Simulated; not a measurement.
Runs of the program on BaAs2Rh2. The structure is tetragonal, space group I4/mmm (No. 139). Conventional cell: a = 4.061 Å, b = 4.061 Å, c = 13.060 Å, α = 90.00°, β = 90.00°, γ = 90.00°. Ba (site symmetry 4/mmm) is surrounded by 8 As at 3.44 Å and 8 Rh at 3.85 Å. Rh (site symmetry -4m2) is surrounded by 4 As at 2.45 Å. Around As (site symmetry 4mm) lie 4 Rh at 2.45 Å. The cell is a database's computed one.

| task | level | spin | cell | k mesh | cutoff (eV) | points for each segment of the path | gap on the mesh (eV) | pressure (GPa) | relaxed volume (Å³/atom) | largest force (eV/Å) |
| --- | --- | --- | --- | --- | --- | --- | --- | --- | --- | --- |
| relaxation of cell and atoms | revPBE | off | relaxed | 9 × 9 × 9 | 420 | - | - | 0.0 | 22.12 | - |
| band structure | r2SCAN | SOC, no magnetisation | as given | 7 × 7 × 7 | 500 | 14 | none | -0.6 | - | 0.02 |
| relaxation of cell and atoms | BLYP+D4 | off | relaxed | 9 × 9 × 9 | 420 | - | none | 0.0 | 21.37 | - |
| band structure | BLYP | off | as given | 9 × 9 × 9 | 420 | 14 | none | (a) | - | 0.77 |
| relaxation of cell and atoms | BLYP | off | relaxed | 9 × 9 × 9 | 420 | - | none | 0.0 | 23.18 | - |
| relaxation of cell and atoms | BLYP+D3(BJ) | off | relaxed | 9 × 9 × 9 | 420 | - | - | 0.0 | 20.95 | - |
| relaxation of cell and atoms | revPBE+D4 | off | relaxed | 9 × 9 × 9 | 420 | - | - | 0.0 | 20.69 | - |
| band structure | revPBE | off | as given | 9 × 9 × 9 | 420 | 14 | none | 3.2 | - | (b) |

Alike in all rows: potentials or basis built-in PAW; smearing fermi-dirac 0.05 eV.

Q: Fill in the values left out.

A: (a) 7.5; (b) 0.46.

Caveats: the PAW data sets come from PBE, with cores solved anew for the run's functional, which leaves a small shift of forces and pressure; the plane-wave basis is chosen anew once the cell has moved, so the energies of steps on either side of that aren't comparable (some runs); spin-orbit coupling is left out, which moves the levels of the heavy elements (some runs); pairwise dispersion overbinds metals, which lowers pressure and volume (some runs).

A k mesh can miss the band edges, and rows without SOC leave out spin-orbit coupling on As, Ba, Rh.

A gap of «none» marks a metal or a gap under the smearing width.

Runs at the PBE level aren't shown here.

Timing: 8 timed runs behind this (inputs of 5 atoms) took 8 s to 2.4 min of wall time each (median 26 s), on 2 threads of AMD EPYC 9R45 (Zen 5) or Intel Xeon Platinum 8488C (Sapphire Rapids). Among them: BLYP band structure, 8 s; revPBE band structure, 12 s; BLYP cell relaxation, 24 s; revPBE+D4 cell relaxation, 29 s; BLYP+D4 cell relaxation, 31 s; r2SCAN band structure with spin-orbit coupling, 2.4 min. Launch command: `dft run input.yaml --threads 2 --pin off --max-ram 5632MiB --backend cpu --events-out ev --progress --plain --runs-dir out`. This isn't a like-for-like benchmark. The hosts were shared, and the program was a development build.
